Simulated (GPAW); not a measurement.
The system is TiAl3.

```
Ti Al
1.0
     2.83968    0.00000    0.00000
     0.00000    4.68126    0.00000
     0.00000    0.00000    4.90074
Ti Al
1 3
Direct
  0.00000 0.50000 0.16592
  0.00000 0.00000 0.83590
  0.50000 0.00000 0.33091
  0.50000 0.50000 0.66727
```

The cell comes from a database or a generator and needn't be the stable form of this composition.

```yaml
Program: GPAW 26.7.0
Task: relaxation of cell and atoms
Functional: PBEsol
Potentials_or_basis: PAW data sets generated in the run's folder for this functional
Cutoff: 600 eV
Basis: pw
k_mesh: 7 × 4 × 4
Occupations: fermi-dirac, width 0.05 eV
Spin: no spin polarisation
```

At the start: pressure -2.4 GPa; volume 16.29 Å³/atom.

Q: Where does the relaxation end?

A: Over 9 steps the energy falls by 4.7 meV/atom and the volume is 15.87 Å³/atom (-2.6 %); space group Pmm2 (No. 25, to 0.05 Å).

Step by step:
```csv
step,energy change (eV),largest force (eV/Å),pressure (GPa),volume (Å³)
1,0.0000,0.0694,-2.44,65.15
2,-0.0032,0.0579,-2.18,64.97
3,-0.0162,0.0604,0.39,63.35
4,-0.0166,0.0484,0.26,63.43
5,-0.0180,0.0232,-0.03,63.58
6,-0.0185,0.0417,-0.02,63.57
7,-0.0185,0.0430,0.08,63.50
8,-0.0186,0.0351,0.13,63.48
9,-0.0187,0.0191,0.13,63.48
```

Final structure:
```xyz
4
Lattice="2.8479 0.0000 0.0000 0.0000 4.5828 0.0000 0.0000 0.0000 4.8637" Properties=species:S:1:pos:R:3 pbc="T T T"
Ti    0.0000    2.2914    0.8057
Al    0.0000    0.0000    4.0666
Al    1.4240    0.0000    1.6028
Al    1.4240    2.2914    3.2523
```

Caveat: the real-space grid changes only in steps as the cell moves.

Time and hardware: the PBEsol cell relaxation behind this (4 atoms in its input) took 4.5 min on one thread of Arm Neoverse V1. The host was shared with other jobs.
